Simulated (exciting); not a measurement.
# Si (Fd-3m) in exciting: notebook

One crystal, Si, is run at these levels: LDA-VWN, WC, revPBE+D2, acPBE; tasks: band structure, density of states, electric field gradients, real-space fields.

Everything below comes from runs of exciting sodium. Logs are shortened: lines on timing, memory, paths and dates and some standing lists are left out, and cuts for length are marked.

## Step 1: The crystal as given

Symmetry: Fd-3m, No. 227, cubic system. Conventional cell: a = 5.444 Å, b = 5.444 Å, c = 5.444 Å, α = 90.00°, β = 90.00°, γ = 90.00°. Si (site symmetry -43m) has 4 Si at 2.36 Å as nearest neighbours.

## Step 2: Band structure, LDA-VWN

input.xml

```xml
<input>
  <title>Si</title>
  <structure speciespath="./" tshift="false">
    <crystal scale="1.88972612463">
      <basevect>0.000000000000 2.721851186500 2.721851186500</basevect>
      <basevect>2.721851186500 0.000000000000 2.721851186500</basevect>
      <basevect>2.721851186500 2.721851186500 0.000000000000</basevect>
    </crystal>
    <species speciesfile="Si.xml" rmt="2">
      <atom coord="0.500000000000 0.500000000000 0.500000000000"/>
      <atom coord="0.750000000000 0.750000000000 0.750000000000"/>
    </species>
  </structure>
  <groundstate do="fromscratch" ngridk="8 8 8" rgkmax="6.5" gmaxvr="14" lmaxapw="10" lmaxmat="10" lmaxvr="8" stype="Methfessel-Paxton 1" swidth="0.00036749" nempty="10" ValenceRelativity="iora*" epsengy="1e-05" epspot="1e-05" maxscl="60" outputlevel="normal">
    <libxc exchange="XC_LDA_X" correlation="XC_LDA_C_VWN"/>
  </groundstate>
  <properties>
    <bandstructure>
      <plot1d>
        <path steps="60">
          <point coord="0 0 0" label="G"/>
          <point coord="0.5 0 0.5" label="X"/>
          <point coord="0.5 0.25 0.75" label="W"/>
          <point coord="0.375 0.375 0.75" label="K"/>
          <point coord="0 0 0" label="G"/>
          <point coord="0.5 0.5 0.5" label="L"/>
          <point coord="0.625 0.25 0.625" label="U"/>
          <point coord="0.5 0.25 0.75" label="W"/>
          <point coord="0.5 0.5 0.5" label="L"/>
          <point coord="0.375 0.375 0.75" label="K" breakafter="true"/>
          <point coord="0.625 0.25 0.625" label="U"/>
          <point coord="0.5 0 0.5" label="X"/>
        </path>
      </plot1d>
    </bandstructure>
    <dos nwdos="300" winddos="-0.6 0.5" inttype="tetra" ngrdos="100" nsmdos="1"/>
    <chargedensityplot>
      <plot3d>
        <box grid="20 20 20">
          <origin coord="0 0 0"/>
          <point coord="1 0 0"/>
          <point coord="0 1 0"/>
          <point coord="0 0 1"/>
        </box>
      </plot3d>
    </chargedensityplot>
    <elfplot>
      <plot3d>
        <box grid="20 20 20">
          <origin coord="0 0 0"/>
          <point coord="1 0 0"/>
          <point coord="0 1 0"/>
          <point coord="0 0 1"/>
        </box>
      </plot3d>
    </elfplot>
    <exccplot>
      <plot3d>
        <box grid="20 20 20">
          <origin coord="0 0 0"/>
          <point coord="1 0 0"/>
          <point coord="0 1 0"/>
          <point coord="0 0 1"/>
        </box>
      </plot3d>
    </exccplot>
  </properties>
</input>
```

Si.xml (basis block)

```
    <basis>
      <default type="lapw" trialEnergy="0.1500" searchE="false"/>
      <custom l="0" type="apw+lo" trialEnergy="0.1500" searchE="true"/>
      <custom l="1" type="apw+lo" trialEnergy="0.1500" searchE="true"/>
      <lo l="0">
        <wf matchingOrder="1" trialEnergy="0.1500" searchE="true"/>
        <wf matchingOrder="2" trialEnergy="0.1500" searchE="true"/>
      </lo>
      <lo l="1">
        <wf matchingOrder="1" trialEnergy="0.1500" searchE="true"/>
        <wf matchingOrder="2" trialEnergy="0.1500" searchE="true"/>
      </lo>
      <lo l="2">
        <wf matchingOrder="0" trialEnergy="0.1500" searchE="false"/>
        <wf matchingOrder="1" trialEnergy="0.1500" searchE="false"/>
        <wf matchingOrder="2" trialEnergy="0.1500" searchE="false"/>
      </lo>
      <lo l="3">
        <wf matchingOrder="0" trialEnergy="0.1500" searchE="false"/>
        <wf matchingOrder="1" trialEnergy="0.1500" searchE="false"/>
        <wf matchingOrder="2" trialEnergy="0.1500" searchE="false"/>
      </lo>
    </basis>
```

Potentials or basis: all-electron LAPW+lo, shipped species files with second energy derivatives, valence relativity iora*.

Started as:

```sh
$ OMP_NUM_THREADS=1 exciting_smp
```

INFO.OUT:

```text
================================================================================
EXCITING SODIUM started
All units are atomic (Hartree, Bohr, etc.)
================================================================================

********************************************************************************
* Ground-state run starting from atomic densities                              *
********************************************************************************

++++++++++++++++++++++++++++++++++++++++++++++++++++++++++++++++++++++++++++++++
+ Starting initialization                                                      +
++++++++++++++++++++++++++++++++++++++++++++++++++++++++++++++++++++++++++++++++

 Lattice vectors (cartesian) :
      0.0000000000      5.1435532945      5.1435532945
      5.1435532945      0.0000000000      5.1435532945
      5.1435532945      5.1435532945      0.0000000000

 Reciprocal lattice vectors (cartesian) :
     -0.6107825610      0.6107825610      0.6107825610
      0.6107825610     -0.6107825610      0.6107825610
      0.6107825610      0.6107825610     -0.6107825610

 Unit cell volume                           :     272.1571371863
 Brillouin zone volume                      :       0.9114227759

 Species :    1 (Si)
     parameters loaded from                 :    Si.xml
     name                                   :    silicon
     nuclear charge                         :     -14.00000000
     electronic charge                      :      14.00000000
     atomic mass                            :   51196.73454000
     muffin-tin radius                      :       2.00000000
     # of radial points in muffin-tin       :     300

     atomic positions (lattice) :
       1 :   0.50000000  0.50000000  0.50000000
       2 :   0.75000000  0.75000000  0.75000000

 Total number of atoms per unit cell        :       2

 Spin treatment                             :    spin-unpolarised

 Number of Bravais lattice symmetries       :      48
 Number of crystal symmetries               :      48

 k-point grid                               :       8    8    8
 Total number of k-points                   :      29
 k-point set is reduced with crystal symmetries

 R^MT_min * |G+k|_max (rgkmax)              :       6.50000000
 Species with R^MT_min                      :       1 (Si)
 Maximum |G+k| for APW functions            :       3.25000000
 Maximum |G| for potential and density      :      14.00000000

 G-vector grid sizes                        :      36    36    36
 Total number of G-vectors                  :   12627

 Maximum angular momentum used for
     APW functions                          :      10
     computing H and O matrix elements      :      10
     potential and density                  :       8
     inner part of muffin-tin               :       2

 Total nuclear charge                       :     -28.00000000
 Total electronic charge                    :      28.00000000
 Total core charge                          :      20.00000000
 Total valence charge                       :       8.00000000

 Number of empty states                     :      10
 Total number of valence states             :      15

 Maximum Hamiltonian size                   :     209
 Maximum number of plane-waves              :     169
 Total number of local-orbitals             :      40

 Exchange-correlation type                  :     100
     libxc; exchange: Slater exchange; correlation: Vosko, Wilk & Nusair (VWN5) (see libxc for references)

 Smearing scheme                            :    Methfessel-Paxton order 1, Phys. Rev. B 40, 3616 (1989)
 Smearing width                             :       0.00036749

 Using multisecant Broyden potential mixing

++++++++++++++++++++++++++++++++++++++++++++++++++++++++++++++++++++++++++++++++
+ Ending initialization                                                        +
++++++++++++++++++++++++++++++++++++++++++++++++++++++++++++++++++++++++++++++++

********************************************************************************
* Groundstate module started                                                   *
********************************************************************************
 Output level for this task is set to normal

++++++++++++++++++++++++++++++++++++++++++++++++++++++++++++++++++++++++++++++++
+ Self-consistent loop started                                                 +
++++++++++++++++++++++++++++++++++++++++++++++++++++++++++++++++++++++++++++++++
 Density and potential initialised from atomic data

++++++++++++++++++++++++++++++++++++++++++++++++++++++++++++++++++++++++++++++++
+ SCF iteration number :    1                                                  +
++++++++++++++++++++++++++++++++++++++++++++++++++++++++++++++++++++++++++++++++
 Total energy                               :      -578.97373594
 _______________________________________________________________
 Fermi energy                               :         0.18782009
 Kinetic energy                             :       578.46405660
 Coulomb energy                             :     -1117.71053400
 Exchange energy                            :       -37.57066436
 Correlation energy                         :        -2.15659418

 DOS at Fermi energy (states/Ha/cell)       :         0.00000000

 Electron charges :
     core                                   :        20.00000000
     core leakage                           :         0.00766831
     valence                                :         8.00000000
     interstitial                           :         4.35464261
     charge in muffin-tin spheres :
                  atom     1    Si          :        11.82267869
                  atom     2    Si          :        11.82267869
     total charge in muffin-tins            :        23.64535739
     total charge                           :        28.00000000

 Estimated fundamental gap                  :         0.03455338
        valence-band maximum at    1      0.0000  0.0000  0.0000
     conduction-band minimum at   18      0.3750  0.3750  0.0000

++++++++++++++++++++++++++++++++++++++++++++++++++++++++++++++++++++++++++++++++
+ SCF iteration number :    2                                                  +
++++++++++++++++++++++++++++++++++++++++++++++++++++++++++++++++++++++++++++++++
 Total energy                               :      -578.59328292
 _______________________________________________________________
 Fermi energy                               :         0.19193228
 Kinetic energy                             :       578.72049163
 Coulomb energy                             :     -1117.60044094
 Exchange energy                            :       -37.55739750
 Correlation energy                         :        -2.15593611
[... 259 lines left out ...]
 Electron charges :
     core                                   :        20.00000000
     core leakage                           :         0.00761618
     valence                                :         8.00000000
     interstitial                           :         4.43942478
     charge in muffin-tin spheres :
                  atom     1    Si          :        11.78028761
                  atom     2    Si          :        11.78028761
     total charge in muffin-tins            :        23.56057522
     total charge                           :        28.00000000

 Estimated fundamental gap                  :         0.01966745
        valence-band maximum at    1      0.0000  0.0000  0.0000
     conduction-band minimum at   18      0.3750  0.3750  0.0000

 RMS change in effective potential (target) :  0.155748E-09  ( 0.100000E-04)
 Absolute change in total energy   (target) :  0.919591E-07  ( 0.100000E-04)
 Charge distance                   (target) :  0.339415E-09  ( 0.100000E-04)

++++++++++++++++++++++++++++++++++++++++++++++++++++++++++++++++++++++++++++++++
| Convergency criteria checked for the last 2 iterations                       +
| Convergence targets achieved. Performing final SCF iteration                 +
++++++++++++++++++++++++++++++++++++++++++++++++++++++++++++++++++++++++++++++++
 Total energy                               :      -578.09032528
 _______________________________________________________________
 Fermi energy                               :         0.19942735
 Kinetic energy                             :       579.08377133
 Coulomb energy                             :     -1117.48142822
 Exchange energy                            :       -37.53788517
 Correlation energy                         :        -2.15478323

 DOS at Fermi energy (states/Ha/cell)       :         0.00000000

 Electron charges :
     core                                   :        20.00000000
     core leakage                           :         0.00761618
     valence                                :         8.00000000
     interstitial                           :         4.43942478
     charge in muffin-tin spheres :
                  atom     1    Si          :        11.78028761
                  atom     2    Si          :        11.78028761
     total charge in muffin-tins            :        23.56057522
     total charge                           :        28.00000000

 Estimated fundamental gap                  :         0.01966745
        valence-band maximum at    1      0.0000  0.0000  0.0000
     conduction-band minimum at   18      0.3750  0.3750  0.0000

++++++++++++++++++++++++++++++++++++++++++++++++++++++++++++++++++++++++++++++++
+ Self-consistent loop stopped                                                 +
++++++++++++++++++++++++++++++++++++++++++++++++++++++++++++++++++++++++++++++++
 STATE.OUT is written

********************************************************************************
* Groundstate module stopped                                                   *
********************************************************************************

================================================================================
| EXCITING SODIUM stopped                                                      =
================================================================================
```

Run time: 35 s. Hardware: 1 thread of Arm Neoverse V2, shared host; peak memory 0.13 GiB.

What came out:

```
Free energy                                       : -15730.6391 eV
Band gap on the k mesh                            : 0.54 eV, indirect (least direct gap 2.53 eV)
Band gap along the path                           : 0.50 eV, indirect (least direct gap 2.53 eV)
All electrons inside the program's atomic spheres : Si 11.78 (radii Si 2.0 bohr)
```

Levels at the corners of the path, in eV from the valence-band top:
| point | band 1 | band 2 | band 3 | band 4 | band 5 | band 6 | band 7 | band 8 |
| --- | --- | --- | --- | --- | --- | --- | --- | --- |
| Γ | -11.92 | 0.00 | 0.00 | 0.00 | 2.53 | 2.53 | 2.53 | 3.10 |
| X | -7.80 | -7.80 | -2.83 | -2.83 | 0.63 | 0.63 | 9.92 | 9.92 |
| W | -7.64 | -7.64 | -3.85 | -3.85 | 4.20 | 4.20 | 4.90 | 4.90 |
| K | -8.21 | -7.21 | -4.29 | -2.41 | 1.12 | 4.05 | 7.37 | 7.89 |
| Γ | -11.92 | 0.00 | 0.00 | 0.00 | 2.53 | 2.53 | 2.53 | 3.10 |
| L | -9.60 | -6.96 | -1.19 | -1.19 | 1.40 | 3.31 | 3.31 | 7.52 |
| U | -8.21 | -7.21 | -4.29 | -2.41 | 1.12 | 4.05 | 7.37 | 7.89 |
| W | -7.64 | -7.64 | -3.85 | -3.85 | 4.20 | 4.20 | 4.90 | 4.90 |
| L | -9.60 | -6.96 | -1.19 | -1.19 | 1.40 | 3.31 | 3.31 | 7.52 |
| K | -8.21 | -7.21 | -4.29 | -2.41 | 1.12 | 4.05 | 7.37 | 7.89 |
| U | -8.21 | -7.21 | -4.29 | -2.41 | 1.12 | 4.05 | 7.37 | 7.89 |
| X | -7.80 | -7.80 | -2.83 | -2.83 | 0.63 | 0.63 | 9.92 | 9.92 |

States per cell in windows of 1 eV (zero at the valence-band top; states under -8 eV left out):
```
from (eV)  total
     -8.0   0.28
     -7.0   0.90
     -6.0   0.40
     -5.0   0.49
     -4.0   1.10
     -3.0   1.37
     -2.0   1.17
     -1.0   0.32
      0.0   0.10
      1.0   0.72
      2.0   1.46
      3.0   1.64
      4.0   1.10
      5.0   1.21
      6.0   1.08
      7.0   1.36
```

[end of part 1 of 4]
